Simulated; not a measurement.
SiO2:

```
CELL_PARAMETERS angstrom
4.23317 0.00000 0.00000
0.00000 4.23317 0.00000
0.00000 0.00000 2.69349
ATOMIC_POSITIONS crystal
Si 0.00000 0.00000 0.00000
Si 0.50000 0.50000 0.50000
O 0.80684 0.19316 0.50000
O 0.30684 0.30684 0.00000
O 0.19316 0.80684 0.50000
O 0.69316 0.69316 0.00000
```

The cell comes from a database or a generator and needn't be the stable form of this composition.

Base run:

* Program: an electronic-structure code
* Functional: HSE06
* Potentials or basis: built-in PAW
* Cutoff: 420 eV (not typed: the program's choice for these potentials)
* k mesh: 4 × 4 × 6
* Occupations: fermi-dirac, width 0.05 eV
* Spin: no spin polarisation

Its results: band gap on the k mesh 7.10 eV, direct; pressure -11.4 GPa; largest force 0.164 eV/Å.

**Question.** The run is repeated on the same cell with these changes: functional from HSE06 to PBE0. What comes out?

**Answer.** Band gap on the k mesh 7.87 eV, direct; pressure -11.5 GPa; largest force 0.164 eV/Å.

Caveats: the PAW data sets come from PBE, with cores solved anew for the run's functional, which leaves a small shift of forces and pressure; the thresholds are loose for stress.

Wall time of the runs with 6 atoms in the input: PBE0 band structure, 34 s; HSE06 band structure, 86 s. They ran on one NVIDIA H100 GPU, with 2 threads of AMD EPYC 7R13 (Zen 3). Each time covers all that its run computed. The hosts were shared, and the program was a development build.
